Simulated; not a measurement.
## Telling polymorphs of BHO2 apart by O-17

The numbers come from a DFT calculation (r2SCAN, plane waves and PAW, scalar-relativistic, 500 eV cutoff). Q(O-17) = -25.58 mb, I = 5/2. The cells come from the Materials Project (computed, not necessarily observed phases), with the atoms as given. Forces reach 0.2 eV/Å in them. Spin–orbit coupling is left out.

(1) Rank the structures by their largest O-17 |C_Q|, smallest first.
A. P2_1/c, 48 atoms in the cell run; O sites: (1) 2 B at 1.35–1.43 Å, angle 133°. (2) 2 B at 1.38–1.45 Å; also 1 H at 1.64 Å. (3) 2 B at 1.37–1.38 Å, angle 120°. (4) 2 B at 1.37–1.46 Å; also 1 H at 1.65 Å. (5) 1 H at 0.99 Å, 1 B at 1.37 Å, angle 112°; also 1 H at 1.60 Å. (6) 2 H at 1.00 Å, 1 B at 1.55 Å.
B. Pnma, 48 atoms in the cell run; O sites: (1) 1 H at 0.99 Å, 1 B at 1.36 Å, angle 117°; also 1 H at 1.62 Å. (2) 2 B at 1.38 Å, angle 119°. (3) 1 H at 1.00 Å, 1 B at 1.36 Å, angle 116°; also 1 H at 1.70 Å. (4) 2 B at 1.37 Å, angle 121°. (5) 2 B at 1.36–1.37 Å, angle 121°. (6) 1 H at 0.99 Å, 1 B at 1.36 Å, angle 115°; also 1 H at 1.75 Å.

Results:

(1) B (6.48 MHz), A (8.51 MHz).

Of two timed runs behind this (inputs of 48 atoms), the shorter took 3.3 min of wall time and the longer 3.5 min, on one thread of Arm Neoverse V1 or Arm Neoverse V2. The hosts were shared, and the program was a development build.
